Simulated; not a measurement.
CsS (started from an entry of an open crystallographic database), relaxed with r2SCAN in a plane-wave code. Space group Immm (No. 71), orthorhombic; a = 5.204 Å, b = 7.400 Å, c = 8.947 Å in the conventional setting, 43.06 Å³ an atom. Cs has 6 S at 3.50–3.56 Å; S has 1 S at 2.11 Å and 6 Cs at 3.50–3.56 Å.

The axes x, y and z are those of this cell:
```xyz
4
Lattice="-2.6020 3.6999 4.4733 2.6020 -3.6999 4.4733 2.6020 3.6999 -4.4733" Properties=species:S:1:pos:R:3 pbc="T T T"
Cs    0.0000    3.6999    2.3850
Cs    2.6020    0.0000    2.0883
S     0.0000    6.3425    0.0000
S     0.0000    1.0572    0.0000
```

Unstrained: With PBE the valence top lies at Γ and the conduction bottom at Γ–Y₀ (0.50 of the way from Γ), 1.710 eV higher; the smallest vertical gap, at Γ–Y₀ (0.40 of the way from Γ), is 1.928 eV. The r2SCAN gap is indirect, 2.014 eV (Γ to Γ–Y₀ (0.50 of the way from Γ)), below the direct gap of 2.232 eV at Γ–Y₀ (0.40 of the way from Γ). With HSE06 the valence top lies at Γ and the conduction bottom at Γ–Y₀ (0.50 of the way from Γ), 2.696 eV higher; the smallest vertical gap, at Γ–Y₀ (0.40 of the way from Γ), is 2.915 eV. Meshes: PBE 6×6×6, r2SCAN 6×6×6, HSE06 4×4×4. Strains are changes of length per length. After each strain the atoms were relaxed again with r2SCAN within the symmetry that the strain leaves, so tilts or polar shifts that break it weren't tested; points keep the names that they have in the unstrained zone. Calculated for a static, non-magnetic cell.

(1) Apply biaxial -5.6 % in x and y, z held. How far does the gap move, against the unstrained cell?

Results:

(1) r2SCAN: the gap goes from 2.014 to 1.968 eV (-0.046 eV); the edges go from Γ → Γ–Y₀ (0.50) to Γ → Γ–Y₀ (0.54). HSE06: the gap goes from 2.696 to 2.694 eV (-0.002 eV); the edges go from Γ → Γ–Y₀ (0.50) to Γ → Γ–Y₀ (0.54). The r2SCAN energy rises by 28.2 meV an atom.

Spin-orbit coupling is left out.

Where an edge lies off the special points, it is a point of the mesh or the k point where a search put PBE's edge or least direct gap, reused for the other functionals, whose own edges may lie a little apart.

The meshes of the hybrids are coarse, so their gaps aren't converged to the digits shown.

Wall times with 4 atoms in the input: PBE band structure, 7.7 s on 2 threads; r2SCAN single point (2 runs), 15 s each on 2 to 4 threads; PBE relaxation, 36 s on 2 threads; r2SCAN relaxation, 56 s on 2 threads; HSE06 single point (2 runs), 3.2 to 6.9 min each on 2 to 4 threads. They ran on Arm Neoverse N1 (where recorded). Launch command of the longest: `dft run input.yaml --threads 2 --pin off --max-ram 2211MiB --backend cpu --events-out ev --progress --plain --runs-dir out`. Each time covers all that its run computed. Some hosts were shared, so the times are rough. The program was a development build.
